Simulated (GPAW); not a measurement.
TaTi3:

```
Ta Ti
1.0
     0.00000    3.26653    3.26653
     3.26653    0.00000    3.26653
     3.26653    3.26653    0.00000
Ta Ti
1 3
Direct
  0.00000 0.00000 0.00000
  0.50000 0.50000 0.50000
  0.75000 0.75000 0.75000
  0.25000 0.25000 0.25000
```

The cell comes from a database or a generator and needn't be the stable form of this composition.

```yaml
Program: GPAW 26.7.0
Task: relaxation of cell and atoms
Functional: PBEsol
Dispersion: D3(BJ)+ATM
Potentials_or_basis: PAW data sets generated in the run's folder for this functional
Cutoff: 600 eV
Basis: pw
k_mesh: 7 × 7 × 7
Occupations: fermi-dirac, width 0.05 eV
Spin: no spin polarisation
```

At the start: pressure -10.2 GPa; volume 17.43 Å³/atom.

Q: How do energy, volume and symmetry change on relaxing?

A: Over 4 steps the energy falls by 39.9 meV/atom and the volume is 16.07 Å³/atom (-7.8 %); space group Fm-3m (No. 225, to 0.05 Å).

The path:
```tsv
step	energy change (eV)	largest force (eV/Å)	pressure (GPa)	volume (Å³)
1	0.0000	0.0000	-10.16	69.71
2	-0.0452	0.0000	-8.83	68.89
3	-0.1585	0.0000	0.48	64.07
4	-0.1595	0.0000	-0.02	64.29
```

Final structure:
```
Ta Ti
1.0
     0.00000    3.17962    3.17962
     3.17962    0.00000    3.17962
     3.17962    3.17962    0.00000
Ta Ti
1 3
Direct
  0.00000 0.00000 0.00000
  0.50000 0.50000 0.50000
  0.75000 0.75000 0.75000
  0.25000 0.25000 0.25000
```

Caveat: the real-space grid changes only in steps as the cell moves; pairwise dispersion overbinds metals, which lowers pressure and volume.

Cost: the GPAW run behind this (4 atoms in its input) took 3.3 min on one thread of Arm Neoverse V2. The host was shared with other jobs, which can slow a run.
